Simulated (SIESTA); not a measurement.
Runs of SIESTA 5.4.2 on ZrO2. The structure is cubic, space group Fm-3m (No. 225). Conventional cell: a = 5.090 Å, b = 5.090 Å, c = 5.090 Å, α = 90.00°, β = 90.00°, γ = 90.00°. Zr (site symmetry m-3m) has 8 O at 2.20 Å as nearest neighbours. O (site symmetry -43m) has 4 Zr at 2.20 Å as nearest neighbours. Measurements of this composition are mostly on another form, of space group No. 14.

```csv
task,level,potentials or basis,cell,gap on the mesh (eV),pressure (GPa),V0 of scaled cells (Å³/atom),B0 (GPa)
single point,PBE,"PseudoDojo 0.4 standard (PBE files), DZP (energy shift 0.003 Ry; two zetas on semicore shells)","atoms moved at random, drawn with an rms of 0.05 Å",3.27,11.0,-,-
equation of state,PBEsol,"PseudoDojo 0.4 standard (PBEsol files), DZP (energy shift 0.003 Ry; two zetas on semicore shells)",as given,-,-,11.08,250
single point,PBE,"PseudoDojo 0.4 standard (PBE files), DZP (energy shift 0.003 Ry; two zetas on semicore shells)",as given,3.19,(b),-,-
equation of state,PBE,"PseudoDojo 0.4 standard (PBE files), DZP (energy shift 0.003 Ry; two zetas on semicore shells)",as given,-,-,(a),235
```

Alike in all rows: no spin polarisation; k mesh 9 × 9 × 9; smearing fermi-dirac 0.05 eV; grid cutoff 800 Ry; energy shift 0.003 Ry.

Problem. Estimate the missing entries.

Solution. (a) 11.42; (b) 9.8.

Caveats: the basis of atomic orbitals isn't converged, which shifts pressures, moduli and gaps; an odd mesh through Γ misses points on the zone boundary, where band edges often lie (some runs).

A k mesh can miss the band edges, and the runs leave out spin-orbit coupling on Zr.

Wall time of the runs with 3 atoms in the input: PBE single point (2 runs), 61 to 63 s each on one thread of Arm Neoverse V1; PBE equation of state, 7.3 min on one thread of Arm Neoverse V1; PBEsol equation of state, 12 min on one thread of AMD EPYC 7R43 (Zen 3). Each time covers all that its run computed. The hosts were shared with other jobs.
